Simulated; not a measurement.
**Two states of NbCrF6**

```xyz
8
Lattice="-2.7528 2.7528 4.2001 2.7528 -2.7528 4.2001 2.7528 2.7528 -4.2001" Properties=species:S:1:pos:R:3 pbc="T T T"
Nb    0.0000    0.0000    0.0000
Cr    0.0000    0.0000    4.2001
F     1.3434    1.3434    0.0000
F     1.4094   -1.4094    4.2001
F     1.4094    1.4094    4.2001
F    -1.4094    1.4094    4.2001
F     0.0000    0.0000    1.8144
F     0.0000    0.0000    6.5857
```

Method: r2SCAN, with U = 6.72 eV and J = 0.64 eV on Cr d (all-electron-ortho-atomic projectors); PAW, plane waves to 500 eV, 5×5×5 Γ-centred mesh, fermi-dirac occupations (width 0.0179 eV), atoms fixed.

State A: Nb1 up, Cr2 up (collinear spin). State B: Nb1 up, Cr2 down (collinear spin).

Q: Compare the two self-consistent states.

A: State B is lower by 5.1 meV an atom at zero smearing.

```
state  free energy (meV/atom)  largest moment in a small sphere (μB)  net moment (μB/cell)  gap on mesh (eV)  pressure (GPa)  largest force (eV/Å)
    A                     5.1                                   3.16                  5.00              0.85            17.3                  3.74
    B                     0.0                                   3.15                  3.00              0.79            17.1                  3.71
```

Origin: a database entry at a rescaled volume. Caveats: forces this large suggest misplaced atoms in the database entry; atoms or cell far from equilibrium; an odd or shifted mesh can miss the band edges, so this level's true gap may be smaller.

Time and hardware: of two timed runs behind this (inputs of 8 atoms), the shorter took 3.2 min of wall time and the longer 3.7 min, on one thread (processor not recorded). The program was a development build.
